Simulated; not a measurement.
# SnSeS (P3m1): reference runs

Reference runs on SnSeS: the cell as given and a disturbed copy, and energy against volume gives the equilibrium volume and stiffness.

All numbers are computed with an electronic-structure code; they aren't measurements. Logs are shortened: lines on timing, memory, paths and dates and some standing lists are left out, and cuts for length are marked.

## 1. The structure

It takes space group P3m1 (No. 156, trigonal). The conventional cell has a = 3.760 Å, b = 3.760 Å, c = 6.364 Å, α = 90.00°, β = 90.00°, γ = 120.00°. Sn (site symmetry 3m) is surrounded by 3 S at 2.61 Å and 3 Se at 2.69 Å. Around Se (site symmetry 3m) lie 3 Sn at 2.69 Å. S (site symmetry 3m) has 3 Sn at 2.61 Å as nearest neighbours.

The cell comes from a database or a generator and needn't be the stable form of this composition.

## 2. Single point, PBE

File input.yaml:

```yaml
crystal:
  lattice:
    - [3.76020271, 0.0, 0.0]
    - [-1.880101355, 3.2564310702, 0.0]
    - [0.0, 0.0, 6.36402501]
  atoms:
    - { symbol: Sn, position: [0.3333333333, 0.6666666667, 0.00764606] }
    - { symbol: Se, position: [0.0, 0.0, 0.7577104] }
    - { symbol: S, position: [0.6666666667, 0.3333333333, 0.23464454] }
hamiltonian:
  xc: pbe
  pseudopotentials: { kind: paw }
kpoints:
  mp_grid: { grid: [8, 8, 4] }
scf:
  occupations: { method: fermi_dirac, width: 0.05 }
output:
  forces: true
  stress: true
  eigenvalues: true
  write_density: true
  write_potential: true
  elf: true
  volumetric_format: npy
```

Potentials or basis: built-in PAW.

On the command line:

```sh
$ dft run input.yaml --threads 2 --pin off --max-ram 5120MiB --backend cpu --events-out ev --progress --plain --runs-dir out
```

The log of the run:

```text
Warning: RAYON_NUM_THREADS=2 ignored (pool sized by the plan → 2); use --threads N
Engine: dft, aarch64-unknown-linux-gnu
Pseudopotentials: kind: paw
Pseudopotential: Sn, paw, valence charge 14, recommended cutoff 420 eV (normal), Sn.paw
Pseudopotential: Se, paw, valence charge 16, recommended cutoff 420 eV (normal), Se.paw
Pseudopotential: S, paw, valence charge 6, recommended cutoff 420 eV (normal), S.paw
Functional definition: PBE
  parameter kappa = 0.804
  parameter beta = 0.06672455060314922
  exchange = pbe_x(kappa = kappa, mu = beta*pi^2/3)
  correlation = pbe_c(beta = beta)
Crystal: 3 atoms, lattice volume = 77.926 Å³
Basis set: ecut = 420 eV, 1533 PW (Γ), exchange–correlation on 54×54×90 points (8 copies of the dense FFT grid, shifted against one another)
Bands: 22, of which v1, the nominal top of the filled ones, is band 18 counted from 1 (17 counted from 0)
Symmetry: 6 space group operations
Space group: P3m1 (ITA 156), of the structure as read, at distance tolerance 4.3e-5 Å
k-points: 35 of 256 (time reversal used)
Non-local potential: Sn, projectors of the file, l = 0: 2, l = 1: 2, l = 2: 2, l = 3: 2
Non-local potential: Se, projectors of the file, l = 0: 2, l = 1: 2, l = 2: 3, l = 3: 1
Non-local potential: S, projectors of the file, l = 0: 2, l = 1: 2, l = 2: 2
PAW form: soft (Blöchl's): semilocal exchange-correlation on the pseudo side does not see the compensation charge
PAW one-centre angular grid: Sn, 590 points (default); XC on 64 Gauss nodes
PAW one-centre angular grid: Se, 590 points (default); XC on 64 Gauss nodes
PAW one-centre angular grid: S, 110 points (default); XC on 64 Gauss nodes
Initial density: superposition of atomic densities (neutral atoms: chi_scale 0, normalization atom), corrected by the library's trained network
Initial wavefunctions: pseudopotential atomic-orbital guess
Functional: x = pbe(κ = 0.804, μ = 0.2195149727645171), c = pbe(β = 0.06672455060314922)
SCF iter   1: F=—  HF=-12396.380278 eV  |F-HF|=—  |Δ(HF+E_count)|=         —  Δρ=1.57e-3  dr2=4.30e-3  ethr=1.77e-3  ⟨swp⟩=6.2  Hψ=3797  notcnv=0
preconditioner: auto → Resta (q_TF=auto, 2.399 Å⁻¹)  ε∞=2.9  [insulator: Δε(μ)=1.027 eV  Ē_g=15.756 eV  σ=0.050 eV  W_gap=1.00  n_scr=22 (ndim 8)  ℏωp=21.4 eV  f_vac=0.101  D(μ)=0.00/eV (n_scr^D=0)  ε∞_Penn≈2.9]
SCF iter   2: F=—  HF=-12396.378778 eV  |F-HF|=—  |Δ(HF+E_count)|=   1.50e-3  Δρ=6.84e-4  dr2=2.22e-4  ethr=1.20e-5  ⟨swp⟩=2.8  Hψ=1614  notcnv=0
SCF iter   3: F=—  HF=-12396.378857 eV  |F-HF|=—  |Δ(HF+E_count)|=   7.96e-5  Δρ=3.75e-4  dr2=6.26e-5  ethr=6.15e-7  ⟨swp⟩=2.0  Hψ=1400  notcnv=0
SCF iter   4: F=—  HF=-12396.378850 eV  |F-HF|=—  |Δ(HF+E_count)|=   7.41e-6  Δρ=9.71e-5  dr2=4.67e-6  ethr=1.74e-7  ⟨swp⟩=2.0  Hψ=998  notcnv=0
SCF iter   5: F=—  HF=-12396.378855 eV  |F-HF|=—  |Δ(HF+E_count)|=   5.12e-6  Δρ=1.78e-5  dr2=3.19e-7  ethr=1.30e-8  ⟨swp⟩=2.0  Hψ=1049  notcnv=0
SCF iter   6: F=-12396.378856 eV  HF=-12396.378855 eV  |F-HF|=6.98e-8  |Δ(HF+E_count)|=   3.97e-7  Δρ=7.06e-6  dr2=5.15e-8  ethr=2.78e-10  ⟨swp⟩=10.1  Hψ=5406  notcnv=0
SCF 1 converged in 6 iterations: F = -12396.378856 eV  dr2 = 5.15e-8
SCF converged after 6 iterations
Free energy (F): -12396.378856 eV
Harris-Foulkes:  -12396.378855 eV  (|F-HF|=6.98e-8)
Internal energy: -12396.378851 eV  (E = F + TS)
E sigma→0 (E₀):  -12396.378853 eV
Entropy (-TS):   -0.000005 eV (-0.002 meV/atom)
Fermi energy:    6.959017 eV
--- Per-component energies (eV) ---
  E_band       = -524.716298
  E_kinetic    = 412.378852
  E_local      = -4404.451618  (includes V_loc(G=0)·N_el)
  E_nonlocal   = -597.839975
  E_hartree    = 2247.372292
  E_xc         = -582.068717
  E_vxc        = -279.751460  (∫ρ·V_xc dr)
  E_paw        = -6653.426186  (= ΣΔE_a)
  E_vpaw       = -149.799241  (= ΣTr[D̂ρ^β])
  E_aug_tail   = -0.000601  (compensation charges beyond the density's cutoff)
  E_ewald      = -2818.342898
  E_smearing   = -0.000005  (= −TS)
  E_closure    = 0.000000  (closes the sum)
  Σ components = -12396.378856   (vs F -12396.378856, Δ=0.00e0)
--- Forces (eV/Å), atoms counted from 1 ---
  atom   1  Sn     0.00000000    -0.00000000     0.02721829
  atom   2  Se     0.00000000    -0.00000000    -0.26040346
  atom   3  S      0.00000000     0.00000000     0.23321659
  max |Σ_I F_I| component: 3.14e-5 eV/Å
--- Stress (GPa, compression-positive) ---
        1.875423       0.000000      -0.000000
        0.000000       1.875423       0.000000
        0.000000       0.000000       2.171524
  P = ⅓ Tr σ = 1.9741 GPa (19.741 kbar)
--- Band table (eV; the first three rows and the last of 35) ---
  k-point 0: bands = ["-40.1093", "-40.1093", "-40.0862", "-40.0862", "-40.0769", "-14.6818", "-14.6818", "-14.6468", "-14.6285", "-14.6285", "-7.2402", "-5.5399", "0.7659", "5.5009", "5.5009", "6.1183", "6.3905", "6.3905", "7.7949", "9.7475", "11.3437", "11.3437"]
  k-point 1: bands = ["-40.1093", "-40.1093", "-40.0862", "-40.0862", "-40.0769", "-14.6818", "-14.6818", "-14.6468", "-14.6285", "-14.6285", "-7.1955", "-5.6356", "1.0482", "5.3260", "5.4936", "5.4936", "6.4127", "6.4127", "8.3944", "9.7618", "11.2671", "11.2671"]
  k-point 2: bands = ["-40.1093", "-40.1093", "-40.0862", "-40.0862", "-40.0769", "-14.6818", "-14.6818", "-14.6468", "-14.6285", "-14.6285", "-7.1460", "-5.7341", "1.3868", "4.6772", "5.4866", "5.4866", "6.4348", "6.4348", "8.7964", "9.7706", "11.1933", "11.1933"]
  k-point 34: bands = ["-40.1090", "-40.1087", "-40.0864", "-40.0864", "-40.0765", "-14.7147", "-14.6855", "-14.6372", "-14.6187", "-14.6081", "-5.2349", "-5.0211", "-0.6935", "2.2881", "2.6582", "3.3289", "5.7668", "5.9830", "8.7565", "11.5181", "11.5538", "12.9004"]
```

Run time: 4.2 s. Hardware: 2 threads of Arm Neoverse V1, shared host; peak memory 0.4 GiB.

What came out:

* Free energy: -12396.3789 eV
* Pressure: 2.0 GPa
* Largest force: 0.260 eV/Å
* Band gap on the k mesh: 1.00 eV, indirect (least direct gap 1.40 eV)

Forces on the atoms (eV/Å):
```
Sn   0.000  0.000  0.027
Se   0.000  0.000 -0.260
S    0.000  0.000  0.233
```

Caveat: spin-orbit coupling is left out, which moves the levels of the heavy elements; this functional lacks dispersion, which binds the layers, so the pressure and a relaxed spacing across them are unreliable.

## 3. Single point, PBE (atoms moved at random, drawn with an rms of 0.05 Å)

File input.yaml:

```yaml
crystal:
  lattice:
    - [3.76020271, 0.0, 0.0]
    - [-1.880101355, 3.2564310702, 0.0]
    - [0.0, 0.0, 6.36402501]
  atoms:
    - { symbol: Sn, position: [0.324922, 0.648838, 0.004995] }
    - { symbol: Se, position: [0.002577, 0.006415, 0.758038] }
    - { symbol: S, position: [0.659695, 0.32784, 0.234817] }
hamiltonian:
  xc: pbe
  pseudopotentials: { kind: paw }
kpoints:
  mp_grid: { grid: [8, 8, 4] }
scf:
  occupations: { method: fermi_dirac, width: 0.05 }
output:
  forces: true
  stress: true
  eigenvalues: true
```

Potentials or basis: built-in PAW.

On the command line:

```sh
$ dft run input.yaml --threads 2 --pin off --max-ram 5120MiB --backend cpu --events-out ev --progress --plain --runs-dir out
```

It took 11 s on 2 threads of Arm Neoverse V1, shared host; peak memory 0.52 GiB.

It converged, with:

| Item | Value |
| --- | --- |
| Free energy | -12396.3612 eV |
| Pressure | 2.1 GPa |
| Largest force | 0.561 eV/Å |
| Band gap on the k mesh | 0.94 eV, indirect (least direct gap 1.39 eV) |

Forces on the atoms (eV/Å):
```
Sn  -0.062  0.390  0.359
Se   0.001 -0.318 -0.462
S    0.061 -0.072  0.103
```

Stress tensor (GPa, compression positive):
```
1.73 0.00 0.17
0.00 2.28 0.76
0.17 0.76 2.42
```

Levels at points of the mesh, in eV from the valence-band top:
| k point | band 15 | band 16 | band 17 | band 18 | band 19 | band 20 | band 21 | band 22 |
| --- | --- | --- | --- | --- | --- | --- | --- | --- |
| (0.00, 0.00, 0.00) | -0.85 | -0.36 | -0.22 | -0.04 | 1.35 | 3.27 | 4.82 | 4.97 |
| (0.00, 0.00, -0.50) | -0.96 | -0.87 | -0.18 | 0.00 | 2.36 | 3.28 | 4.68 | 4.82 |
| (0.00, -0.50, 0.00) | -2.67 | -2.53 | -0.91 | -0.35 | 1.19 | 4.08 | 5.69 | 5.81 |
| (0.00, -0.50, -0.50) | -2.44 | -2.07 | -0.77 | -0.55 | 1.02 | 4.44 | 5.21 | 5.95 |
| (-0.50, 0.00, 0.00) | -2.60 | -2.53 | -1.02 | -0.38 | 1.20 | 4.09 | 5.70 | 5.93 |
| (-0.50, 0.00, -0.50) | -2.45 | -2.01 | -0.75 | -0.58 | 0.94 | 4.35 | 5.14 | 5.92 |
| (-0.50, -0.50, 0.00) | -2.63 | -2.51 | -0.98 | -0.38 | 1.21 | 4.08 | 5.70 | 5.90 |
| (-0.50, -0.50, -0.50) | -2.44 | -2.03 | -0.76 | -0.58 | 0.97 | 4.37 | 5.17 | 5.93 |

Caveat: spin-orbit coupling is left out, which moves the levels of the heavy elements. A k mesh can miss the band edges.

## 4. Single point, PBE, 24.42 Å³/atom (volume scaled by 0.94)

File input.yaml:

```yaml
crystal:
  lattice:
    - [3.6834423407, 0.0, 0.0]
    - [-1.8417211703, 3.1899546404, 0.0]
    - [0.0, 0.0, 6.2341104953]
  atoms:
    - { symbol: Sn, position: [0.3333333333, 0.6666666667, 0.00764606] }
    - { symbol: Se, position: [0.0, 0.0, 0.7577104] }
    - { symbol: S, position: [0.6666666667, 0.3333333333, 0.23464454] }
hamiltonian:
  xc: pbe
  pseudopotentials: { kind: paw }
kpoints:
  mp_grid: { grid: [8, 8, 4] }
scf:
  occupations: { method: fermi_dirac, width: 0.05 }
output:
  forces: true
  stress: true
  eigenvalues: true
  write_density: true
  write_potential: true
  elf: true
  volumetric_format: npy
```

On the command line:

```sh
$ dft run input.yaml --threads 2 --pin off --max-ram 5120MiB --backend cpu --events-out ev --progress --plain --runs-dir out
```

Run time: 4.1 s. Hardware: 2 threads of Arm Neoverse V1, shared host; peak memory 0.4 GiB.

Results (log left out):

```yaml
Free_energy: -12396.2523 eV
Pressure: 7.0 GPa
Largest_force: 0.933 eV/Å
Band_gap_on_the_k_mesh: 1.11 eV, indirect (least direct gap 1.57 eV)
```

Caveat: spin-orbit coupling is left out, which moves the levels of the heavy elements; this functional lacks dispersion, which binds the layers, so the pressure and a relaxed spacing across them are unreliable.

## 5. Single point, PBE, 24.94 Å³/atom (volume scaled by 0.96)

Edit input.yaml of step 4 so:

```diff
@@ -2,5 +2,5 @@
   lattice:
-    - [3.6834423407, 0.0, 0.0]
-    - [-1.8417211703, 3.1899546404, 0.0]
-    - [0.0, 0.0, 6.2341104953]
+    - [3.7093829301, 0.0, 0.0]
+    - [-1.8546914651, 3.2124198498, 0.0]
+    - [0.0, 0.0, 6.2780141284]
   atoms:
```

On the command line:

```sh
$ dft run input.yaml --threads 2 --pin off --max-ram 5120MiB --backend cpu --events-out ev --progress --plain --runs-dir out
```

Run time: 4.1 s. Hardware: 2 threads of Arm Neoverse V1, shared host; peak memory 0.4 GiB.

It converged, with:

```
Free energy            : -12396.3110 eV
Pressure               : 5.1 GPa
Largest force          : 0.689 eV/Å
Band gap on the k mesh : 1.07 eV, indirect (least direct gap 1.53 eV)
```

Caveat: spin-orbit coupling is left out, which moves the levels of the heavy elements; this functional lacks dispersion, which binds the layers, so the pressure and a relaxed spacing across them are unreliable.

## 6. Single point, PBE, 25.46 Å³/atom (volume scaled by 0.98)

Edit input.yaml of step 5 so:

```diff
@@ -2,5 +2,5 @@
   lattice:
-    - [3.7093829301, 0.0, 0.0]
-    - [-1.8546914651, 3.2124198498, 0.0]
-    - [0.0, 0.0, 6.2780141284]
+    - [3.7349656898, 0.0, 0.0]
+    - [-1.8674828449, 3.2345751696, 0.0]
+    - [0.0, 0.0, 6.3213121458]
   atoms:
@@ -20,5 +20 @@
   eigenvalues: true
-  write_density: true
-  write_potential: true
-  elf: true
-  volumetric_format: npy
```

Potentials or basis: built-in PAW.

On the command line:

```sh
$ dft run input.yaml --threads 2 --pin off --max-ram 5120MiB --backend cpu --events-out ev --progress --plain --runs-dir out
```

Wall time 3 s (2 threads of Arm Neoverse V1, shared host); peak memory 0.39 GiB.

Results (log left out):

```
Free energy            : -12396.3526 eV
Pressure               : 3.5 GPa
Largest force          : 0.466 eV/Å
Band gap on the k mesh : 1.03 eV, indirect (least direct gap 1.49 eV)
```

Caveat: spin-orbit coupling is left out, which moves the levels of the heavy elements; this functional lacks dispersion, which binds the layers, so the pressure and a relaxed spacing across them are unreliable.

## 7. Single point, PBE, 25.98 Å³/atom

Edit input.yaml of step 6 so:

```diff
@@ -2,5 +2,5 @@
   lattice:
-    - [3.7349656898, 0.0, 0.0]
-    - [-1.8674828449, 3.2345751696, 0.0]
-    - [0.0, 0.0, 6.3213121458]
+    - [3.76020271, 0.0, 0.0]
+    - [-1.880101355, 3.2564310702, 0.0]
+    - [0.0, 0.0, 6.36402501]
   atoms:
@@ -20 +20,5 @@
   eigenvalues: true
+  write_density: true
+  write_potential: true
+  elf: true
+  volumetric_format: npy
```

On the command line:

```sh
$ dft run input.yaml --threads 2 --pin off --max-ram 5120MiB --backend cpu --events-out ev --progress --plain --runs-dir out
```

It took 4.3 s on 2 threads of Arm Neoverse V1, shared host; peak memory 0.4 GiB.

Results (log left out):

| Quantity | Value |
| --- | --- |
| Free energy | -12396.3789 eV |
| Pressure | 2.0 GPa |
| Largest force | 0.260 eV/Å |
| Band gap on the k mesh | 1.00 eV, indirect (least direct gap 1.40 eV) |

Caveat: spin-orbit coupling is left out, which moves the levels of the heavy elements; this functional lacks dispersion, which binds the layers, so the pressure and a relaxed spacing across them are unreliable.

## 8. Single point, PBE, 26.50 Å³/atom (volume scaled by 1.02)

Edit input.yaml of step 7 so:

```diff
@@ -2,5 +2,5 @@
   lattice:
-    - [3.76020271, 0.0, 0.0]
-    - [-1.880101355, 3.2564310702, 0.0]
-    - [0.0, 0.0, 6.36402501]
+    - [3.7851054404, 0.0, 0.0]
+    - [-1.8925527202, 3.2779974674, 0.0]
+    - [0.0, 0.0, 6.4061720993]
   atoms:
@@ -20,5 +20 @@
   eigenvalues: true
-  write_density: true
-  write_potential: true
-  elf: true
-  volumetric_format: npy
```

On the command line:

```sh
$ dft run input.yaml --threads 2 --pin off --max-ram 5120MiB --backend cpu --events-out ev --progress --plain --runs-dir out
```

It took 3.1 s on 2 threads of Arm Neoverse V1, shared host; peak memory 0.4 GiB.

Results (log left out):

```
Free energy            : -12396.3915 eV
Pressure               : 0.6 GPa
Largest force          : 0.072 eV/Å
Band gap on the k mesh : 0.96 eV, indirect (least direct gap 1.31 eV)
```

Caveat: spin-orbit coupling is left out, which moves the levels of the heavy elements; this functional lacks dispersion, which binds the layers, so the pressure and a relaxed spacing across them are unreliable.

## 9. Single point, PBE, 27.01 Å³/atom (volume scaled by 1.04)

Edit input.yaml of step 8 so:

```diff
@@ -2,5 +2,5 @@
   lattice:
-    - [3.7851054404, 0.0, 0.0]
-    - [-1.8925527202, 3.2779974674, 0.0]
-    - [0.0, 0.0, 6.4061720993]
+    - [3.8096847359, 0.0, 0.0]
+    - [-1.904842368, 3.2992837617, 0.0]
+    - [0.0, 0.0, 6.447771785]
   atoms:
```

Potentials or basis: built-in PAW.

On the command line:

```sh
$ dft run input.yaml --threads 2 --pin off --max-ram 5120MiB --backend cpu --events-out ev --progress --plain --runs-dir out
```

It took 3.2 s on 2 threads of Arm Neoverse V1, shared host; peak memory 0.4 GiB.

Results (log left out):

```
Free energy            : -12396.3919 eV
Pressure               : -0.5 GPa
Largest force          : 0.101 eV/Å
Band gap on the k mesh : 0.92 eV, indirect (least direct gap 1.23 eV)
```

Caveat: spin-orbit coupling is left out, which moves the levels of the heavy elements; this functional lacks dispersion, which binds the layers, so the pressure and a relaxed spacing across them are unreliable.

[end of part 1 of 2]
